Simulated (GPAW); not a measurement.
Crystal: GaN.

```
Ga N
1.0
     3.18000    0.00000    0.00000
    -1.59000    2.75396    0.00000
     0.00000    0.00000    5.16600
Ga N
2 2
Direct
  0.66667 0.33333 0.50000
  0.33333 0.66667 0.00000
  0.66667 0.33333 0.87500
  0.33333 0.66667 0.37500
```

* Program: GPAW 26.7.0
* Task: relaxation of cell and atoms
* Functional: RPBE
* Potentials or basis: the program's PAW data sets (release 1.2.1) made for this functional
* Cutoff: 800 eV
* Basis: pw
* k mesh: 7 × 7 × 4
* Occupations: fermi-dirac, width 0.05 eV
* Spin: no spin polarisation

At the start: pressure 19.6 GPa; volume 11.31 Å³/atom.

Question: How do energy, volume and symmetry change on relaxing?

Answer: Over 7 steps the energy falls by 64.9 meV/atom and the volume is 12.39 Å³/atom (+9.6 %); space group P6_3mc (No. 186, to 0.05 Å).

Step by step:
| step | energy change (eV) | largest force (eV/Å) | pressure (GPa) | volume (Å³) |
| --- | --- | --- | --- | --- |
| 1 | 0.0000 | 0.1869 | 19.58 | 45.24 |
| 2 | -0.0788 | 0.0849 | 15.84 | 45.92 |
| 3 | -0.2540 | 0.1080 | 1.90 | 49.04 |
| 4 | -0.2589 | 0.0779 | 0.28 | 49.49 |
| 5 | -0.2596 | 0.0413 | -0.06 | 49.58 |
| 6 | -0.2598 | 0.0080 | -0.09 | 49.59 |
| 7 | -0.2598 | 0.0004 | -0.02 | 49.57 |

Final structure:
```
Ga N
1.0
     3.27742    0.00000    0.00000
    -1.63871    2.83833    0.00000
     0.00000    0.00000    5.32897
Ga N
2 2
Direct
  0.66667 0.33333 0.49894
  0.33333 0.66667 0.99894
  0.66667 0.33333 0.87605
  0.33333 0.66667 0.37604
```

Caveat: the data sets keep Ga 3d, Li 1s and Be 1s frozen, and some such compounds lay over 1.5 % in volume off other programs; the real-space grid changes only in steps as the cell moves.

Time and hardware: the RPBE cell relaxation behind this (4 atoms in its input) needed 4.5 min of wall time on one thread of Intel Xeon Platinum 8175M (Skylake/Cascade Lake). The host was shared, so the time is rough.
